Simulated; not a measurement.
# TiCo3 (Pm-3m): a series of runs

One crystal, TiCo3, is run at these levels: PBEsol; tasks: relaxation of cell and atoms.

Everything below comes from runs of the program. Logs are shortened: lines on timing, memory, paths and dates and some standing lists are left out, and cuts for length are marked.

### Step 1. Starting point

The structure is cubic, space group Pm-3m (No. 221). Conventional cell: a = 3.571 Å, b = 3.571 Å, c = 3.571 Å, α = 90.00°, β = 90.00°, γ = 90.00°. Around Co (site symmetry 4/mmm) lie 8 Co at 2.53 Å and 4 Ti at 2.53 Å. Around Ti (site symmetry m-3m) lie 12 Co at 2.53 Å.

### Step 2. Relaxation of cell and atoms, PBEsol, collinear spin, ferromagnetic start

input.yaml reads:

```yaml
crystal:
  lattice:
    - [3.571, 0.0, 0.0]
    - [0.0, 3.571, 0.0]
    - [0.0, 0.0, 3.571]
  atoms:
    - { symbol: Co, position: [0.5, 0.5, 0.0], spin: 2.0 }
    - { symbol: Co, position: [0.5, 0.0, 0.5], spin: 2.0 }
    - { symbol: Co, position: [0.0, 0.5, 0.5], spin: 2.0 }
    - { symbol: Ti, position: [0.0, 0.0, 0.0], spin: 1.0 }
kpoints:
  mp_grid: { grid: [8, 8, 8] }
scf:
  occupations: { method: fermi_dirac, width: 0.05 }
hamiltonian:
  xc: pbesol
  pseudopotentials: { kind: all_electron, lapw: { basis_error: 0.002 } }
magnetization:
  spin_polarized: true
output:
  forces: true
  stress: true
relax:
  f_tol: 0.02
  max_steps: 60
  cell: {}
```

Potentials or basis: all-electron LAPW, scalar-relativistic.

The run is started by

```bash
dft run input.yaml --threads 4 --pin off --max-ram 12288MiB --backend cpu --events-out ev --progress --plain --runs-dir out
```

Log:

```text
Warning: RAYON_NUM_THREADS=4 ignored (pool sized by the plan → 4); use --threads N
The last accepted step is kept in <dir> (removed where the run ends without a failure and the disk answers)
LAPW: plane waves up to 8.817 Å⁻¹, error target 2.0e-3 eV per atom; small_component_spin mean_spin; Ti in spheres of 1.225 Å, 12 of its electrons in bands, Dirac shells []; Co in spheres of 1.225 Å, 17 of its electrons in bands, Dirac shells [] (how accurate: hamiltonian.pseudopotentials.lapw.basis_error, Limitations)
Engine: dft, aarch64-unknown-linux-gnu
Pseudopotentials: kind: all_electron
Pseudopotential: Co, LAPW, valence charge 17, lapw/all_electron/scalar/gaussian/Co, Koelling and Harmon's equation, gaussian nucleus
Pseudopotential: Ti, LAPW, valence charge 12, lapw/all_electron/scalar/gaussian/Ti, Koelling and Harmon's equation, gaussian nucleus
Functional definition: PBEsol
  exchange = pbesol_x
  correlation = pbesol_c
Crystal: 4 atoms, lattice volume = 45.538 Å³
Basis set: ecut = 296.19154619572436 eV, 515 PW (Γ), exchange–correlation at level 2
Bands: 42, of which v1, the nominal top of the filled ones, is band 32 counted from 1 (31 counted from 0)
Symmetry: 48 space group operations
Space group: Pm-3m (ITA 221), of the structure as read, at distance tolerance 3.6e-5 Å
Magnetic group: BNS 221.92 (UNI 1594), of the structure as read, at distance tolerance 3.6e-5 Å
k-points: 35 of 512
Non-local potential: Co, projectors of the file, none
Non-local potential: Ti, projectors of the file, none
Initial density: superposition of atomic densities (chi_scale 0.1, normalization cell)
Starting moments: Σ|m| = 7 μB on 4 of 4 sites
Initial wavefunctions: plane waves of lowest kinetic energy (no species holds an atomic orbital)
Functional: x = pbesol(κ = 0.804, μ = 0.12345679012345678), c = pbesol(β = 0.046)
iter 1 solved again at ethr=9.91e-4 eV; its pass at ethr=1.00e-1 eV (dr2=6.24e-1 eV) is discarded
SCF iter   1: F=—  HF=-136859.942595 eV  |F-HF|=—  |Δ(HF+E_count)|=         —  Δρ=5.11e-2 (↑5.11e-2 ↓4.66e-2)  dr2=6.25e-1  dr2_m=8.94e-1  M=3.081 μB ∫|m|=3.808 μB  β_m=0.30  ethr=9.91e-4  ⟨swp⟩=2.0  Hψ=20932  notcnv=0
Mixer restart at iter 1: flushing history
preconditioner: auto → Kerker (q_TF=auto, 2.880 Å⁻¹)  [metal: Δε(μ)=0.020 eV  Ē_g=11.271 eV  σ=0.050 eV  W_gap=0.10  n_scr=18 (ndim 8)  ℏωp=33.5 eV  f_vac=0.000  D(μ)=5.32/eV (n_scr^D=80)]
spin=Collinear: Kerker preconditioning applied to the charge; magnetization (m = ρ↑ − ρ↓) channel mixes plain (no charge-response kernel on spin).
SCF iter   2: F=—  HF=-136860.778724 eV  |F-HF|=—  |Δ(HF+E_count)|=   8.36e-1  Δρ=3.74e-2 (↑3.74e-2 ↓3.47e-2)  dr2=2.30e-1  dr2_m=5.03e-1  M=2.902 μB ∫|m|=3.791 μB  β_m=0.65  ethr=9.91e-4  ⟨swp⟩=2.0  Hψ=8990  notcnv=0
SCF iter   3: F=—  HF=-136862.086154 eV  |F-HF|=—  |Δ(HF+E_count)|=         —  Δρ=7.16e-3 (↑7.16e-3 ↓5.12e-3)  dr2=8.36e-2  dr2_m=3.90e-3  M=2.526 μB ∫|m|=3.609 μB  β_m=0.65  ethr=3.65e-4  ⟨swp⟩=2.5  Hψ=9003  notcnv=0
Mixer restart at iter 3: flushing history
iter 4 solved again at ethr=1.14e-5 eV; its pass at ethr=1.33e-4 eV (dr2=7.19e-3 eV) is discarded
SCF iter   4: F=—  HF=-136862.045276 eV  |F-HF|=—  |Δ(HF+E_count)|=         —  Δρ=2.85e-3 (↑2.85e-3 ↓2.50e-3)  dr2=7.19e-3  dr2_m=1.28e-3  M=2.558 μB ∫|m|=3.700 μB  β_m=0.56  ethr=1.14e-5  ⟨swp⟩=2.0  Hψ=14923  notcnv=0
the basis was enlarged: its passes take 943.2 KiB over the memory plan, 4 of 4 planned eigensolver slots
SCF iter   5: F=—  HF=-136862.014423 eV  |F-HF|=—  |Δ(HF+E_count)|=   3.09e-2  Δρ=2.07e-3 (↑2.07e-3 ↓1.17e-3)  dr2=1.87e-3  dr2_m=5.57e-4  M=2.519 μB ∫|m|=3.638 μB  β_m=0.52  ethr=1.14e-5  ⟨swp⟩=3.0  Hψ=9507  notcnv=0
SCF iter   6: F=—  HF=-136862.011796 eV  |F-HF|=—  |Δ(HF+E_count)|=   2.63e-3  Δρ=1.50e-3 (↑1.50e-3 ↓1.35e-3)  dr2=5.93e-3  dr2_m=1.34e-4  M=2.527 μB ∫|m|=3.630 μB  β_m=0.55  ethr=2.98e-6  ⟨swp⟩=2.9  Hψ=8736  notcnv=0
SCF iter   7: F=—  HF=-136862.011320 eV  |F-HF|=—  |Δ(HF+E_count)|=   4.76e-4  Δρ=6.59e-4 (↑5.00e-4 ↓6.59e-4)  dr2=1.02e-3  dr2_m=2.06e-5  M=2.517 μB ∫|m|=3.613 μB  β_m=0.78  ethr=2.98e-6  ⟨swp⟩=2.0  Hψ=8342  notcnv=0
SCF iter   8: F=—  HF=-136862.011252 eV  |F-HF|=—  |Δ(HF+E_count)|=   6.79e-5  Δρ=8.98e-5 (↑4.22e-5 ↓8.98e-5)  dr2=1.51e-5  dr2_m=4.64e-7  M=2.510 μB ∫|m|=3.597 μB  β_m=0.80  ethr=1.61e-6  ⟨swp⟩=2.0  Hψ=8343  notcnv=0
SCF iter   9: F=—  HF=-136862.011249 eV  |F-HF|=—  |Δ(HF+E_count)|=   2.48e-6  Δρ=1.56e-5 (↑1.56e-5 ↓1.35e-5)  dr2=5.96e-7  dr2_m=1.00e-8  M=2.509 μB ∫|m|=3.596 μB  β_m=0.90  ethr=2.40e-8  ⟨swp⟩=2.0  Hψ=8343  notcnv=0
SCF iter  10: F=—  HF=-136862.011249 eV  |F-HF|=—  |Δ(HF+E_count)|=   4.25e-8  Δρ=9.72e-6 (↑9.72e-6 ↓5.34e-6)  dr2=2.26e-7  dr2_m=4.05e-9  M=2.510 μB ∫|m|=3.597 μB  β_m=0.95  ethr=9.47e-10  ⟨swp⟩=2.0  Hψ=8343  notcnv=0
SCF iter  11: F=—  HF=-136862.011249 eV  |F-HF|=—  |Δ(HF+E_count)|=   2.95e-8  Δρ=2.15e-6 (↑2.15e-6 ↓1.99e-6)  dr2=1.26e-8  dr2_m=7.19e-11  M=2.510 μB ∫|m|=3.597 μB  β_m=0.90  ethr=3.58e-10  ⟨swp⟩=2.0  Hψ=8343  notcnv=0
[... 95 lines left out ...]
SCF iter   7: F=—  HF=-136862.046600 eV  |F-HF|=—  |Δ(HF+E_count)|=   1.20e-7  Δρ=9.36e-7 (↑8.11e-7 ↓9.36e-7)  dr2=9.23e-10  dr2_m=2.21e-11  M=0.659 μB ∫|m|=0.917 μB  β_m=0.94  ethr=5.68e-12  ⟨swp⟩=3.0  Hψ=9489  notcnv=0
SCF iter   8: F=-136862.046600 eV  HF=-136862.046600 eV  |F-HF|=2.57e-8  |Δ(HF+E_count)|=   3.50e-8  Δρ=1.49e-6 (↑1.44e-6 ↓1.49e-6)  dr2=6.46e-9  dr2_m=6.59e-12  M=0.660 μB ∫|m|=0.917 μB  ethr=2.30e-12 (applied; sched 1.46e-12)  ⟨swp⟩=3.0  Hψ=9479  notcnv=0
the starting moments were not kept: 1 of 4 ended reversed and 3 kept their direction, counting a site from 0.1 of the cell's largest site moment. The largest reversed, site 3 (counted from 0, in the order of the report's site_moments_mub), started with +1.0 μB and closes at -8.7e-2 μB in its sphere. The net magnetisation is 6.5e-1 μB in size, at most 0.1 of the 7 μB that the starting moments add up to as vectors.
SCF 5 converged in 8 iterations: F = -136862.046600 eV  dr2 = 6.46e-9
relax step   5: F+E_penalty+E_count = -136862.04660039 eV  Δ(F+E_penalty+E_count) = -4.208e-4 eV  max|allowed force component| = 6.903e-31 eV/Å  Δτ_max = 0.0000 Å  P = +0.029 GPa  Ω = 43.896 Å³  (8 SCF iters, accepted)
iter 1 solved again at ethr=1.00e-12 eV; its pass at ethr=1.00e-1 eV (dr2=2.99e-11 eV) is discarded
SCF iter   1: F=—  HF=-136862.046598 eV  |F-HF|=—  |Δ(HF+E_count)|=         —  Δρ=2.54e-7 (↑2.54e-7 ↓1.60e-7)  dr2=2.94e-11  dr2_m=6.43e-12  M=0.660 μB ∫|m|=0.917 μB  β_m=0.65  ethr=2.08e-12 (applied; sched 1.00e-12)  ⟨swp⟩=4.9  Hψ=14995  notcnv=0
preconditioner: auto → none  [metal: Δε(μ)=0.001 eV  Ē_g=11.333 eV  σ=0.050 eV  W_gap=0.01  n_scr=6 (ndim 8)  ℏωp=34.1 eV  f_vac=0.000  D(μ)=5.17/eV (n_scr^D=80)]
SCF iter   2: F=—  HF=-136862.046598 eV  |F-HF|=—  |Δ(HF+E_count)|=   6.32e-9  Δρ=7.12e-8 (↑5.72e-8 ↓7.12e-8)  dr2=1.71e-12  dr2_m=1.23e-12  M=0.660 μB ∫|m|=0.917 μB  β_m=0.41  ethr=2.01e-12 (applied; sched 1.00e-12)  ⟨swp⟩=2.1  Hψ=8355  notcnv=0
SCF iter   3: F=-136862.046598 eV  HF=-136862.046598 eV  |F-HF|=6.46e-9  |Δ(HF+E_count)|=   1.89e-9  Δρ=8.50e-7 (↑8.10e-7 ↓8.50e-7)  dr2=2.22e-9  dr2_m=2.22e-12  M=0.660 μB ∫|m|=0.917 μB  ethr=2.00e-12 (applied; sched 1.00e-12)  ⟨swp⟩=2.0  Hψ=8349  notcnv=0
the starting moments were not kept: 1 of 4 ended reversed and 3 kept their direction, counting a site from 0.1 of the cell's largest site moment. The largest reversed, site 3 (counted from 0, in the order of the report's site_moments_mub), started with +1.0 μB and closes at -8.7e-2 μB in its sphere. The net magnetisation is 6.5e-1 μB in size, at most 0.1 of the 7 μB that the starting moments add up to as vectors.
SCF 6 converged in 3 iterations: F = -136862.046598 eV  dr2 = 2.22e-9
relax step   6: F+E_penalty+E_count = -136862.04659789 eV  Δ(F+E_penalty+E_count) = +2.496e-6 eV  max|allowed force component| = 2.958e-31 eV/Å  Δτ_max = 0.0000 Å  P = +0.029 GPa  Ω = 43.896 Å³  stress off target by 2.94e-2 GPa  SCF on the basis re-selected at this cell (its energy is not comparable with the rows above)  (3 SCF iters)
basis re-selected at this cell: Δ(F+E_penalty+E_count) = +2.496e-6 eV, ΔP = +0.000 GPa vs the last step (what re-selecting the basis moved, after the strain that the cell walked since its last selection, with what the two solves' SCF thresholds leave and, on support functions, any second-order correction that the steps lacked; it is no measure of the basis error at this ecutwfc). This SCF's stress stands 2.94e-2 GPa from its target on what of the cell is left free (relax.cell.stress_tol is 5.00e-2 GPa) and its largest allowed force component is 2.96e-31 eV/Å (relax.f_tol is 2.00e-2 eV/Å): within both
SCF converged after 3 iterations
Magnetization: 0.6596 μB (31.8298 up, 31.1702 down)
Absolute magnetization: 0.9174 μB (∫|ρ↑−ρ↓|)
Spin contamination: 0.0211 ħ² per cell (⟨S²⟩ above its minimum at these occupations)
Per-site moments (μB) at R_I (Å): [(0.26107129017795927, 1.2097646579460204), (0.26107129017795927, 1.2097646579460204), (0.26107129017795927, 1.2097646579460204), (-0.08705722630130275, 1.2097646579460206)]
Free energy (F): -136862.046598 eV
Harris-Foulkes:  -136862.046598 eV  (|F-HF|=6.46e-9)
Internal energy: -136862.004616 eV  (E = F + TS)
E sigma→0 (E₀):  -136862.025607 eV
Entropy (-TS):   -0.041982 eV (-10.495 meV/atom)
Fermi energy:    19.413025 eV
--- Per-component energies (eV) ---
  E_band       = -758.832980
  E_kinetic    = 138760.634118
  E_xc         = -5895.882733
  E_electrostatic = -269726.756001  (all electrons and nuclei)
  E_smearing   = -0.041982  (= −TS)
  E_closure    = 0.000000  (closes the sum)
  E_atoms      = -136826.673092  (free atoms, spherical and without spin; not in F)
  Σ components = -136862.046598   (vs F -136862.046598, Δ=0.00e0)
  Basis errors (estimates in eV, not in F): energy 4.3e-4 per atom: plane waves 3.6e-4 (2.0e-4 summed), levels above the bands 1.5e-78, relativity 2.2e-8, radial functions 6.4e-5, core shells 3.9e-6; eigenvalues (radial functions only) 1.0e-6; not estimated: angular momenta, meshes, grids; target (lapw.basis_error) 2.0e-3; muffin-tin radii Ti 1.210 Å, Co 1.210 Å
--- Forces (eV/Å), atoms counted from 1 ---
  atom   1  Co    -0.00000000     0.00000000     0.00000000
  atom   2  Co    -0.00000000    -0.00000000    -0.00000000
  atom   3  Co    -0.00000000     0.00000000     0.00000000
  atom   4  Ti     0.00000000     0.00000000    -0.00000000
  max |Σ_I F_I| component: 4.44e-31 eV/Å
--- Stress (GPa, compression-positive) ---
        0.029370      -0.000000       0.000000
       -0.000000       0.029370       0.000000
        0.000000       0.000000       0.029370
  P = ⅓ Tr σ = 0.0294 GPa (0.294 kbar)
--- Relaxed structure (5 steps of the walk, 5 accepted, 1 SCFs on fresh bases) ---
  F+E_penalty+E_count = -136862.04659789 eV   max|allowed force component| = 2.958e-31 eV/Å   (the final SCF, on the basis selected at the relaxed cell)
  cell:  # Å, volume = 43.8958 Å³
    - [3.5275579629707248, 1.765435782354966e-34, -4.333342374871281e-34]
    - [-1.604941620322696e-35, 3.5275579629707243, -9.62964972193618e-35]
    - [-5.617295671129438e-34, -9.62964972193618e-35, 3.5275579629707248]
  atoms:
    - { symbol: Co, position: [0.5, 0.5000000000000001, 7.022462284393722e-38] }
    - { symbol: Co, position: [0.5, -1.4044924568990307e-37, 0.5] }
    - { symbol: Co, position: [-3.511231141908737e-38, 0.5000000000000001, 0.5] }
    - { symbol: Ti, position: [1.790727882515686e-36, -1.4044924568671254e-37, 7.02246228426617e-38] }
```

It took 95 s on 4 threads of Arm Neoverse V2, shared host; peak memory 0.71 GiB.

Results:

| Item | Value |
| --- | --- |
| Free energy | -136862.0466 eV |
| Relaxed volume | 10.97 Å³/atom |
| Relaxed cell | a = 3.528 Å, b = 3.528 Å, c = 3.528 Å, α = 90.00°, β = 90.00°, γ = 90.00° |
| Space group after relaxing (to 0.05 Å) | Pm-3m (No. 221) |
| Energy gained by relaxing | 8.8 meV/atom |
| Ionic steps | 6 |
| Pressure after relaxing | 0.0 GPa |
| Net moment | 0.66 μB per cell |
| Absolute moment | 0.92 μB per cell |
| Site moments | Co +0.26; Ti -0.09 μB |

Step by step:
```tsv
step	energy change (eV)	largest force (eV/Å)	volume (Å³)
1	0.0000	0.0000	45.54
2	-0.0093	0.0000	45.00
3	-0.0279	0.0000	44.58
4	-0.0349	0.0000	43.74
5	-0.0354	0.0000	43.90
6	-0.0353	0.0000	43.90
```

Final structure:
```
Co Ti
1.0
     3.52756    0.00000    0.00000
     0.00000    3.52756    0.00000
     0.00000    0.00000    3.52756
Co Ti
3 1
Direct
  0.50000 0.50000 0.00000
  0.50000 0.00000 0.50000
  0.00000 0.50000 0.50000
  0.00000 0.00000 0.00000
```

Caveat: the starting moments weren't kept.

### Step 3. Relaxation of cell and atoms, PBEsol, collinear spin, ferromagnetic start, target pressure 5 GPa, at which the enthalpy is minimised

Edit input.yaml of step 2 so:

```diff
@@ -25,2 +25,2 @@
   max_steps: 60
-  cell: {}
+  cell: { p_target: 5 }
```

Potentials or basis: all-electron LAPW, scalar-relativistic.

The run is started by

```bash
dft run input.yaml --threads 4 --pin off --max-ram 12288MiB --backend cpu --events-out ev --progress --plain --runs-dir out
```

It took 1.7 min on 4 threads of Arm Neoverse V2, shared host; peak memory 0.71 GiB.

The run converged. Its results:

- Free energy: -136862.0308 eV
- Relaxed volume: 10.74 Å³/atom
- Relaxed cell: a = 3.503 Å, b = 3.503 Å, c = 3.503 Å, α = 90.00°, β = 90.00°, γ = 90.00°
- Space group after relaxing (to 0.05 Å): Pm-3m (No. 221)
- Energy change on relaxing (the enthalpy is what falls): -4.9 meV/atom
- Ionic steps: 6
- Pressure after relaxing: 5.0 GPa
- Net moment: 0.00 μB per cell
- Absolute moment: 0.00 μB per cell

The path:
```tsv
step	energy change (eV)	largest force (eV/Å)	volume (Å³)
1	0.0000	0.0000	45.54
2	-0.0325	0.0000	44.32
3	-0.0252	0.0000	43.18
4	-0.0187	0.0000	42.95
5	-0.0195	0.0000	42.98
6	-0.0195	0.0000	42.98
```

Final structure:
```
Co Ti
1.0
     3.50276    0.00000    0.00000
     0.00000    3.50276    0.00000
     0.00000    0.00000    3.50276
Co Ti
3 1
Direct
  0.50000 0.50000 0.00000
  0.50000 0.00000 0.50000
  0.00000 0.50000 0.50000
  0.00000 0.00000 0.00000
```

Caveat: the starting moments collapsed, and a magnetic state may lie lower; the starting moments weren't kept.

(Continued in part 2 of 2.)
